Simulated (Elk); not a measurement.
## BaF2 (Frankdicksonite) under changes of volume

One of the cells (19.862 Å³/atom); the others are scaled copies at fixed shape and fractional positions:

```
CELL_PARAMETERS angstrom
0.00000 3.10005 3.10005
3.10005 0.00000 3.10005
3.10005 3.10005 0.00000
ATOMIC_POSITIONS crystal
Ba 0.00000 0.00000 0.00000
F 0.75000 0.75000 0.75000
F 0.25000 0.25000 0.25000
```

* Program: Elk 11.2.3 (patched build)
* Functional: PBE
* Potentials or basis: APW+lo converged
* rgkmax: 10
* k mesh: 8 × 8 × 8
* Occupations: fermi-dirac, width 0.05 eV
* Spin: no spin polarisation

| volume (Å³/atom) | energy over the lowest point (meV/atom) | gap on the mesh (eV) |
| --- | --- | --- |
| 18.670 | 25.99 | 7.10 |
| 19.067 | 14.33 | 7.01 |
| 19.464 | 6.37 | 6.92 |
| 19.862 | 1.71 | 6.83 |
| 20.259 | 0.00 | 6.74 |
| 20.656 | 0.92 | 6.65 |
| 21.053 | ? | ? |

Problem. What does the run at 21.053 Å³/atom give?

Solution. Energy over the lowest point 4.22 meV/atom; gap on the mesh 6.57 eV.

Worked out: A Birch-Murnaghan fit of order 3 (a polynomial in V^(-2/3)) to the other rows has its minimum at 20.31 Å³/atom with B0 = V·E''(V) = 53 GPa and B' = 4.8. It gives 4.18 meV/atom at 21.053 Å³/atom, against the run's 4.22. A straight line through the other rows of the gap, of slope -4.45 eV per unit of ln V, extrapolates to 6.57 eV, against the run's 6.57.

Energies are extrapolated to zero smearing.

Caveats: spin-orbit coupling is left out, which moves the levels of the heavy elements.

A mesh can miss the band edges.

Cost: 7 timed runs behind this (PBE equation of state; inputs of 3 atoms) needed 46 to 57 s of wall time each (median 50 s), on 4 threads of Intel Xeon Platinum 8488C (Sapphire Rapids). Launch command: `OMP_NUM_THREADS=4 elk`. The hosts were shared with other jobs, which can slow a run.
